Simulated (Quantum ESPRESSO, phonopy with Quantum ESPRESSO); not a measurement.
# SiC (F-43m): phonons against volume

Which modes of SiC drive its thermal expansion?

Main program and level: Quantum ESPRESSO 7.5; DFT LDA, scalar-relativistic, plane waves, GBRV ultrasoft pseudopotentials.

The experiments to compare with:

For SiC, 3C polytype (zincblende) (single crystals from silicon oxide and carbon black reaction at 2800 K, annealed in air), “On melting of silicon carbide under pressure” (2012, arxiv:1210.3244) quotes earlier work: lattice constant a (a of cubic 3C-SiC starting crystals) 4.357 Å [Starting-material characterisation; no method, uncertainty or temperature given].

For SiC, cubic 3C zincblende (natural grain in siliceous breccia, 300 K), “Insight into the structural, elastic and electronic properties of a new orthorhombic 6O-SiC polytype” (2020, pmc:7200658) gives, by micro-Raman, 532 nm: Raman mode (TO) 796 cm⁻¹ [natural crystal in rock pores].

“Optical properties of silicon carbide for astrophysical applications I. New laboratory infrared reflectance spectra and optical constants” (2008, arxiv:0803.1210) reports for SiC, 3C (zinc blende), by FTIR reflectance, classical dispersion analysis (high-purity CVD 3C-SiC wafer, 292 K): infrared mode (TO at Gamma) about 797.5 cm⁻¹ [TO position from reflectance band and dispersion fit; imperfect surface polish].

This is a report of a sequence of runs, with most program output left out.

**1. Set-up**

The structure is cubic, space group F-43m (No. 216). The conventional cell has a = 4.358 Å, b = 4.358 Å, c = 4.358 Å, α = 90.00°, β = 90.00°, γ = 90.00°. Nearest to Si lie 4 C at 1.89 Å. C has 4 Si at 1.89 Å nearest. Farther neighbours are not listed.

**2. A first coarse run**

Before spending time, one coarse run tells the gap and the pressure of the starting cell.

probe.in

```
 &control
    calculation='scf',
    prefix='x',
    outdir='./tmp',
    pseudo_dir='./pseudo',
    tprnfor=.true.,
    tstress=.true.,
    verbosity='high',
 /
 &system
    ibrav=0,
    nat=2,
    ntyp=2,
    ecutwfc=45.0,
    ecutrho=270.0,
    occupations='smearing',
    smearing='gaussian',
    degauss=0.01,
 /
 &electrons
    conv_thr=1.0d-07,
    mixing_beta=0.7,
    electron_maxstep=100,
 /
ATOMIC_SPECIES
 Si     28.0850  Si.upf
 C      12.0110  C.upf
CELL_PARAMETERS angstrom
     0.000000000    2.179000000    2.179000000
     2.179000000    0.000000000    2.179000000
     2.179000000    2.179000000    0.000000000
ATOMIC_POSITIONS crystal
 Si     0.000000000   0.000000000   0.000000000
 C      0.250000000   0.250000000   0.250000000
K_POINTS automatic
 8 8 8 0 0 0
```

Started as:

```sh
$ OMP_NUM_THREADS=1 mpirun -n 8 pw.x -nk 8 -in probe.in > probe.out
```

Wall time 1.4 s (8 MPI ranks of Arm Neoverse V1, shared host).

Numbers from this step:

```
volume per atom   : 10.35 Å³
pressure          : -4.518 GPa
gap on the k-mesh : 1.318 eV
```

The start is under -4.5 GPa at this level and looks like an insulator or semiconductor on this mesh.

**3. Relaxation**

The vibrations must be taken about the equilibrium of this functional, not about the starting cell, so the structure is relaxed.

relax.in

```
 &control
    calculation='vc-relax',
    prefix='x',
    outdir='./tmp',
    pseudo_dir='./pseudo',
    tprnfor=.true.,
    tstress=.true.,
    forc_conv_thr=2.0d-05,
    etot_conv_thr=1.0d-07,
    nstep=40,
 /
 &system
    ibrav=0,
    nat=2,
    ntyp=2,
    ecutwfc=45.0,
    ecutrho=270.0,
    occupations='fixed',
    nbnd=6,
 /
 &electrons
    conv_thr=1.0d-11,
    mixing_beta=0.7,
    electron_maxstep=100,
 /
 &ions
 /
 &cell
    press_conv_thr=0.1,
 /
ATOMIC_SPECIES
 Si     28.0850  Si.upf
 C      12.0110  C.upf
CELL_PARAMETERS angstrom
     0.000000000    2.179000000    2.179000000
     2.179000000    0.000000000    2.179000000
     2.179000000    2.179000000    0.000000000
ATOMIC_POSITIONS crystal
 Si     0.000000000   0.000000000   0.000000000
 C      0.250000000   0.250000000   0.250000000
K_POINTS automatic
 10 10 10 0 0 0
```

Started as:

```sh
$ OMP_NUM_THREADS=1 mpirun -n 8 pw.x -nk 8 -in relax.in > relax.out
```

Elapsed: 4 s, on 8 MPI ranks; 31 s of CPU time.

The steps of the relaxation:

```
step  energy less that of the first step (eV)  largest force (eV/Å)  volume (Å³)
   1                                   0.0000                0.0000        20.69
   2                                  -0.0059                0.0000        20.22
   3                                  -0.0060                0.0000        20.27
   4                                  -0.0060                0.0000        20.27
   5                                  -0.0058                0.0000        20.27
```

```
conventional cell, symmetrised  before  after  change
                         a (Å)   4.358  4.328  -0.7 %
                         b (Å)   4.358  4.328  -0.7 %
                         c (Å)   4.358  4.328  -0.7 %
              volume (Å³/atom)   10.35  10.14  -2.0 %
```

The relaxed structure:

```xyz
2
Lattice="0.0000 2.1641 2.1641 2.1641 0.0000 2.1641 2.1641 2.1641 0.0000" Properties=species:S:1:pos:R:3 pbc="T T T"
Si    0.0000    0.0000    0.0000
C     1.0821    1.0821    1.0821
```

This step gave:

| Item | Value |
| --- | --- |
| volume per atom | 10.14 Å³ |
| pressure | -0.007000 GPa |
| gap on the k-mesh | 1.301 eV |

After the last step pw.x solved the final cell once more on a basis chosen for it, which moves the energy without moving the atoms.

**4. Ground state at this cell**

A tight ground state at this cell gives the energy of this member; its pressure is the stress at this cutoff, which can carry an offset from the finite basis.

scf.in

```
 &control
    calculation='scf',
    prefix='x',
    outdir='./tmp',
    pseudo_dir='./pseudo',
    tprnfor=.true.,
    tstress=.true.,
 /
 &system
    ibrav=0,
    nat=2,
    ntyp=2,
    ecutwfc=45.0,
    ecutrho=270.0,
    occupations='fixed',
    nbnd=6,
 /
 &electrons
    conv_thr=1.0d-12,
    mixing_beta=0.7,
    electron_maxstep=100,
 /
ATOMIC_SPECIES
 Si     28.0850  Si.upf
 C      12.0110  C.upf
CELL_PARAMETERS angstrom
     0.000000000    2.164116584    2.164116584
     2.164116584    0.000000000    2.164116584
     2.164116584    2.164116584    0.000000000
ATOMIC_POSITIONS crystal
 Si     0.000000000   0.000000000   0.000000000
 C      0.250000000   0.250000000   0.250000000
K_POINTS automatic
 12 12 12 0 0 0
```

Started as:

```sh
$ OMP_NUM_THREADS=1 mpirun -n 8 pw.x -nk 8 -in scf.in > scf.out
```

It took 1.9 s on 8 MPI ranks.

This step gave:

* pressure: -0.008 GPa

On a basis chosen for the relaxed cell the pressure is -0.008 GPa, small enough for phonons.

**5. Born charges and dielectric tensor**

In a polar crystal the Born charges and ε∞ give the long-range dipole term that a finite supercell misses. They are those of this k-mesh and were not tested on a denser one; where the gap is small they converge slowly, and the LO modes with them.

ph.in

```
phonons
 &inputph
    prefix='x',
    outdir='./tmp',
    fildyn='x.dyn',
    tr2_ph=1.0d-18,
    epsil=.true.,
 /
0.000000000 0.000000000 0.000000000
```

scf.in is that of step 4.

Started as:

```sh
$ OMP_NUM_THREADS=1 mpirun -n 8 ph.x -nk 8 -in ph.in > ph.out
```

Wall time 14 s (8 MPI ranks).

This step gave:

```
Γ frequencies : -6.35, -6.35, -6.35, 798.5, 798.5, 798.5 cm⁻¹ (negative: imaginary)
Γ symmetry    : T_2 G_15 P_4 I+R, T_2 G_15 P_4 I+R, T_2 G_15 P_4 I+R, T_2 G_15 P_4 I+R, T_2 G_15 P_4 I+R, T_2 G_15 P_4 I+R
```

ε∞:

```
6.92 0.00 0.00
0.00 6.92 0.00
0.00 0.00 6.92
```

Born charge (rows field, columns displacement), before the sum rule (e), principal values of the symmetric part by kind of site:

```
atom  atoms with these values    low  middle   high   mean
 Si1                        1   2.73    2.73   2.73   2.73
  C2                        1  -2.73   -2.73  -2.73  -2.73
```

In full for C2:

```
-2.73  0.00  0.00
 0.00 -2.73  0.00
 0.00  0.00 -2.73
```

The Born charges sum to zero within 0.0024 e; the rest is removed before use. Acoustic frequencies in this log differ from zero by the error of the sum rule, which ph.x does not impose.

**6. Forces on a displaced cell**

One atom (for the harmonic constants) or a pair of atoms (for the cubic ones) is moved by a few hundredths of an ångström; the forces on all atoms give a column of force constants. The threshold is tight because the forces are small.

System of this step: SiC. The cell holds 54 atoms: 27 Si and 27 C. Cell: a = 9.182 Å, b = 9.182 Å, c = 9.182 Å, α = 60.0°, β = 60.0°, γ = 60.0°. It derives from SiC, repeated 3×3×3.

disp-00002.in

```
 &control
    calculation='scf',
    prefix='x',
    outdir='./tmp',
    pseudo_dir='./pseudo',
    tprnfor=.true.,
    disk_io='none',
 /
 &system
    ibrav=0,
    nat=54,
    ntyp=2,
    ecutwfc=45.0,
    ecutrho=270.0,
    occupations='fixed',
    nbnd=110,
 /
 &electrons
    conv_thr=1.0d-11,
    mixing_beta=0.7,
    electron_maxstep=100,
 /
ATOMIC_SPECIES
 Si     28.0850  Si.upf
 C      12.0110  C.upf
CELL_PARAMETERS angstrom
     0.000000000    6.492349752    6.492349752
     6.492349752    0.000000000    6.492349752
     6.492349752    6.492349752    0.000000000
ATOMIC_POSITIONS crystal
 Si     0.000000000   0.000000000   0.000000000
 Si     0.333333333   0.000000000   0.000000000
 Si     0.666666667   0.000000000   0.000000000
 Si     0.000000000   0.333333333   0.000000000
 Si     0.333333333   0.333333333   0.000000000
 Si     0.666666667   0.333333333   0.000000000
 Si     0.000000000   0.666666667   0.000000000
 Si     0.333333333   0.666666667   0.000000000
[... 42 atom lines left out ...]
 C      0.750000000   0.416666667   0.750000000
 C      0.083333333   0.750000000   0.750000000
 C      0.416666667   0.750000000   0.750000000
 C      0.750000000   0.750000000   0.750000000
K_POINTS automatic
 3 3 3 0 0 0
```

Started as:

```sh
$ OMP_NUM_THREADS=1 mpirun -n 4 pw.x -nk 4 -in disp-00002.in > disp-00002.out
```

Run time: 10 min. Hardware: 4 MPI ranks; 42 min of CPU time.

This step gave:

```yaml
gap_on_the_k_mesh: 1.444 eV
```

Force (size) by element, in eV/Å:

```
element  atoms   mean  spread (r.m.s.)  least  largest
     Si     27  0.022            0.045  0.001    0.182
      C     27  0.029            0.093  0.001    0.498
```

The atoms with the largest values:

```
atom       x, y, z (Å)           force (eV/Å)
 C28  1.08, 1.10, 1.10  0.014, -0.352, -0.352
 Si2  0.00, 2.16, 2.16   -0.078, 0.117, 0.117
 Si1  0.00, 0.00, 0.00    0.065, 0.107, 0.107
 Si4  2.16, 0.00, 2.16   -0.001, 0.041, 0.040
Si10  2.16, 2.16, 0.00   -0.001, 0.040, 0.041
 C29  1.08, 3.25, 3.25   -0.010, 0.028, 0.028
 C30  1.08, 5.41, 5.41    0.010, 0.027, 0.027
 C31  3.25, 1.08, 3.25   0.021, -0.011, 0.016
```

At this level the gap is 1.44 eV on the k-mesh of the self-consistent run, which can miss the band edges.

**7. Forces on a displaced cell**

disp-00001.in, as its differences from disp-00002.in of step 6:

```diff
@@ -30,3 +30,3 @@
 ATOMIC_POSITIONS crystal
- Si     0.000000000   0.000000000   0.000000000
+ Si     0.002178277   0.000000000   0.000000000
  Si     0.333333333   0.000000000   0.000000000
@@ -57,3 +57,3 @@
  Si     0.666666667   0.666666667   0.666666667
- C      0.085511610   0.083333333   0.083333333
+ C      0.083333333   0.083333333   0.083333333
  C      0.416666667   0.083333333   0.083333333
```

Started as:

```sh
$ OMP_NUM_THREADS=1 mpirun -n 4 pw.x -nk 4 -in disp-00001.in > disp-00001.out
```

The job ended after 11 min (4 MPI ranks).

**8. Phonons, V/V0 1**

This step: DFT LDA, scalar-relativistic, plane waves, GBRV ultrasoft pseudopotentials (phonopy with Quantum ESPRESSO 4.10.0 / 7.5).

It took 11 min on 8 threads.

Numbers from this step:

| Property | Result |
| --- | --- |
| point group | -43m |
| highest frequency | 974.1 cm⁻¹ |
| Debye temperature from the second moment | 1190 K |
| lowest frequency on the path | 0 cm⁻¹ |
| zero-point energy | 0.2222 eV/cell |
| Γ frequencies | 0, 0, 0, 798.8, 798.8, 798.8 cm⁻¹ (negative: imaginary) |

Phonopy, LO-TO term from ph.x's tensors. Phonon branches along the path, in cm⁻¹:

```
    point  branch 1  branch 2  branch 3  branch 4  branch 5  branch 6
        Γ         0         0         0       799       799       974
  halfway       269       269       402       782       782       923
        X       371       371       625       772       772       853
  halfway       367       396       609       770       771       854
        U       353       446       568       765       766       860
jump to K       353       446       568       765       766       860
  halfway       215       314       427       779       795       899
        Γ         0         0         0       799       799       974
  halfway       189       189       408       786       786       923
        L       268       268       610       772       772       848
  halfway       322       392       568       768       770       856
        W       398       440       552       756       778       856
  halfway       384       399       594       764       775       854
        X       371       371       625       772       772       853
```

Harmonic. Thermo, by row:

```
T (K)  F_vib (meV/atom)  S (J/mol-atom/K)  C_V (J/mol-atom/K)
    0             111.1                 0                   0
   50             111.1             0.083               0.285
  100             110.9             0.791               2.276
  150             110.1             2.255               5.194
  200             108.5             4.164               8.212
  250             105.8             6.304               11.02
  300             101.9             8.532               13.43
  350             96.94             10.76                15.4
  400              90.8             12.92               16.99
  450             83.57                15               18.26
  500             75.28             16.98               19.27
  550             65.99             18.85               20.09
  600             55.75             20.63               20.75
  650             44.62             22.31               21.29
  700             32.65             23.91               21.74
  750             19.86             25.42               22.11
  800              6.31             26.86               22.42
  850             -7.96             28.22               22.69
  900            -22.93             29.53               22.91
  950            -38.55             30.77               23.11
 1000            -54.81             31.96               23.28
```

The modes has structure finer than the step of the table below, so its rows give means over 25 cm⁻¹, whole bins alone (the curve runs from -10 to 1011 cm⁻¹). Peaks (cm⁻¹: height): C 773.6: 0.0572, 857.1: 0.0273; Si 356.1: 0.0102, 555.2: 0.0118, 773.6: 0.0132, 863.5: 0.00229.

Phonopy on the run's constants, 21x21x21 mesh, Gaussian sigma 7.3 cm⁻¹. The modes by wavenumber; means over each step; values in 1/cm⁻¹/cell:

```
wavenumber (cm⁻¹)        C       Si
               25   7.7e-6   1.9e-5
               50   3.6e-5   8.7e-5
               75   9.7e-5   2.3e-4
              100   1.3e-4   3.2e-4
              125   2.6e-4   6.3e-4
              150   3.7e-4   9.1e-4
              175   5.0e-4  0.00127
              200   7.3e-4  0.00191
              225   9.8e-4  0.00264
              250  0.00145  0.00417
              275  0.00206  0.00640
              300  0.00219  0.00740
              325  0.00223  0.00841
              350  0.00219  0.00971
              375  0.00172  0.00899
              400  0.00115  0.00614
              425  0.00104  0.00588
              450   8.0e-4  0.00446
              475   4.9e-4  0.00197
              500   5.6e-4  0.00256
              525   6.8e-4  0.00488
              550   7.0e-4   0.0103
              575   3.3e-4  0.00669
              600   8.2e-5  0.00275
              625   5.7e-6   4.3e-4
              650        0   3.2e-6
              675        0        0
              700        0        0
              725   1.2e-5   5.0e-7
              750  0.00840  0.00140
              775   0.0453   0.0109
              800   0.0106  0.00350
              825   1.8e-4   2.2e-5
              850   0.0150  0.00114
              875   0.0122  0.00152
              900  0.00376   9.9e-4
              925  0.00224   7.8e-4
              950  0.00127   5.0e-4
              975   3.1e-4   1.3e-4
```

No LO-TO term. The modes at Γ (shares of kinetic energy by element, %):

```
mode  frequency (cm⁻¹)  symmetry  Si %  C %
   1               0.0        T2    70   30
   2               0.0        T2    70   30
   3               0.0        T2    70   30
   4             798.8        T2    30   70
   5             798.8        T2    30   70
   6             798.8        T2    30   70
```

Displacements in mode 4 (798.8 cm⁻¹), the largest set to 1:
```
Si1 -0.34 -0.43 -0.04
C2   0.81  1.00  0.09
```

No mode is imaginary beyond numerical noise along the path.

The time given is that of the 2 pw.x runs on displaced cells behind this step.

The supercell is 7.5 Å across at its narrowest and was not tested against a larger one: only its own wavevectors are exact, and acoustic branches between them, with the entropy at low temperature, can be off.

**9. Ground state at this cell, V/V0 1.015**

This step: DFT LDA, scalar-relativistic, plane waves, GBRV ultrasoft pseudopotentials (Quantum ESPRESSO 7.5).

System of this step: SiC. Symmetry: F-43m, No. 216, cubic system. The conventional cell has a = 4.350 Å, b = 4.350 Å, c = 4.350 Å, α = 90.00°, β = 90.00°, γ = 90.00°. Nearest to Si lie 4 C at 1.88 Å. Nearest to C lie 4 Si at 1.88 Å. Farther neighbours are not listed.

scf.in, as its differences from that of step 5:

```diff
@@ -26,5 +26,5 @@
 CELL_PARAMETERS angstrom
-     0.000000000    2.164116584    2.164116584
-     2.164116584    0.000000000    2.164116584
-     2.164116584    2.164116584    0.000000000
+     0.000000000    2.174883510    2.174883510
+     2.174883510    0.000000000    2.174883510
+     2.174883510    2.174883510    0.000000000
 ATOMIC_POSITIONS crystal
```

Started as:

```sh
$ OMP_NUM_THREADS=1 mpirun -n 8 pw.x -nk 8 -in scf.in > scf.out
```

The job ended after 1.9 s (8 MPI ranks).

At this level the gap is 1.31 eV on the k-mesh of the self-consistent run, which can miss the band edges.

**10. Born charges and dielectric tensor**

ph.in is that of step 5.

scf.in is that of step 9.

Started as:

```sh
$ OMP_NUM_THREADS=1 mpirun -n 8 ph.x -nk 8 -in ph.in > ph.out
```

It took 15 s on 8 MPI ranks; 2 min of CPU time.

The Born charges sum to zero within 0.0024 e; the rest is removed before use. Acoustic frequencies in this log differ from zero by the error of the sum rule, which ph.x does not impose.

**11. Forces on a displaced cell**

System of this step: SiC. The cell holds 54 atoms: 27 Si and 27 C. Cell: a = 9.227 Å, b = 9.227 Å, c = 9.227 Å, α = 60.0°, β = 60.0°, γ = 60.0°. It derives from SiC, repeated 3×3×3.

disp-00001.in, as its differences from that of step 7:

```diff
@@ -26,7 +26,7 @@
 CELL_PARAMETERS angstrom
-     0.000000000    6.492349752    6.492349752
-     6.492349752    0.000000000    6.492349752
-     6.492349752    6.492349752    0.000000000
+     0.000000000    6.524650531    6.524650531
+     6.524650531    0.000000000    6.524650531
+     6.524650531    6.524650531    0.000000000
 ATOMIC_POSITIONS crystal
- Si     0.002178277   0.000000000   0.000000000
+ Si     0.002167493   0.000000000   0.000000000
  Si     0.333333333   0.000000000   0.000000000
```

Started as:

```sh
$ OMP_NUM_THREADS=1 mpirun -n 4 pw.x -nk 4 -in disp-00001.in > disp-00001.out
```

Run time: 12 min. Hardware: 4 MPI ranks.

**12. Phonons, V/V0 1.015**

This step: DFT LDA, scalar-relativistic, plane waves, GBRV ultrasoft pseudopotentials (phonopy with Quantum ESPRESSO 4.10.0 / 7.5).

Run time: 12 min. Hardware: 8 threads.

No mode is imaginary beyond numerical noise along the path. The highest zone-centre mode (no LO–TO term) moved by -1.7 % for a volume change of +1.5 %.

The time given is that of the 2 pw.x runs on displaced cells behind this step.

**13. Ground state at this cell, V/V0 0.985**

This step: DFT LDA, scalar-relativistic, plane waves, GBRV ultrasoft pseudopotentials (Quantum ESPRESSO 7.5).

System of this step: SiC. Symmetry: F-43m, No. 216, cubic system. The conventional cell has a = 4.306 Å, b = 4.306 Å, c = 4.306 Å, α = 90.00°, β = 90.00°, γ = 90.00°. Si has 4 C at 1.86 Å nearest. C has 4 Si at 1.86 Å nearest. Farther neighbours are not listed.

scf.in, as its differences from that of step 10:

```diff
@@ -26,5 +26,5 @@
 CELL_PARAMETERS angstrom
-     0.000000000    2.174883510    2.174883510
-     2.174883510    0.000000000    2.174883510
-     2.174883510    2.174883510    0.000000000
+     0.000000000    2.153241443    2.153241443
+     2.153241443    0.000000000    2.153241443
+     2.153241443    2.153241443    0.000000000
 ATOMIC_POSITIONS crystal
```

Started as:

```sh
$ OMP_NUM_THREADS=1 mpirun -n 8 pw.x -nk 8 -in scf.in > scf.out
```

Run time: 1.9 s. Hardware: 8 MPI ranks; 15 s of CPU time.

The run ends at a pressure of 3.56 GPa.

**14. Born charges and dielectric tensor**

ph.in is that of step 10.

scf.in is that of step 13.

Started as:

```sh
$ OMP_NUM_THREADS=1 mpirun -n 8 ph.x -nk 8 -in ph.in > ph.out
```

It took 14 s on 8 MPI ranks; 1.9 min of CPU time.

The Born charges sum to zero within 0.0025 e; the rest is removed before use. Acoustic frequencies in this log differ from zero by the error of the sum rule, which ph.x does not impose.

[end of part 1 of 3]

[Logs are printed without paths, hosts, clocks, repeated set-up lines and the standing remarks that a program may print on its own settings, such as how far it seeks lower states.]

[Hosts, paths, dates, database ids (printed as entryN), source tags and the programs' standing remarks are cut or masked in the printed files.]

[A step with changed settings may run another functional than the one named; its input shows which.]

[Of the runs on displaced cells, only some may be shown.]
